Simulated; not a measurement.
AlGaN2:

```
Ga Al N
1.0
     3.14528    0.00000    0.00000
    -1.57264    2.72389    0.00000
     0.00000    0.00000    5.09689
Ga Al N
1 1 2
Direct
  0.66667 0.33333 0.49717
  0.00000 0.00000 0.99926
  0.00000 0.00000 0.62816
  0.66667 0.33333 0.11180
```

The cell comes from a database or a generator and needn't be the stable form of this composition.

Base run:

- Program: an electronic-structure code
- Functional: PBEsol
- Potentials or basis: built-in PAW
- Cutoff: 420 eV
- Density cutoff: 1680 eV
- k mesh: 10 × 10 × 5
- Occupations: fermi-dirac, width 0.05 eV
- Spin: no spin polarisation

Its results: band gap on the k mesh 2.82 eV, direct; pressure 0.2 GPa; largest force 0.135 eV/Å.

Problem. After a change of settings the same cell gave: band gap on the k mesh 2.89 eV, direct; pressure -5.0 GPa; largest force 0.178 eV/Å. Which change was it?
A. functional from PBEsol to LDA
B. k mesh from 10 × 10 × 5 to 12 × 12 × 6; occupations from fermi-dirac, width 0.05 eV to fixed; potential files from those of the base run to others of the same set
C. functional from PBEsol to r2SCAN; cutoff from 420 eV to 500 eV; density cutoff from 1680 eV to 2000 eV

Solution. A.

LDA binds more tightly than PBEsol, so the same cell stands under less pressure.

Caveats: the PAW data sets come from PBE, with cores solved anew for the run's functional, which leaves a small shift of forces and pressure.

Not every run made on this cell is shown here.

Wall-clock times with 4 atoms in the input: PBEsol band structure (2 runs), 2.9 to 6.6 s each on 1 to 2 threads; LDA band structure, 8.6 s on one thread; r2SCAN band structure, 19 s on 2 threads. They ran on various AMD EPYC, Arm Neoverse and Intel Xeon processors. Each time covers all that its run computed. The hosts were shared with other jobs. The program was a development build.
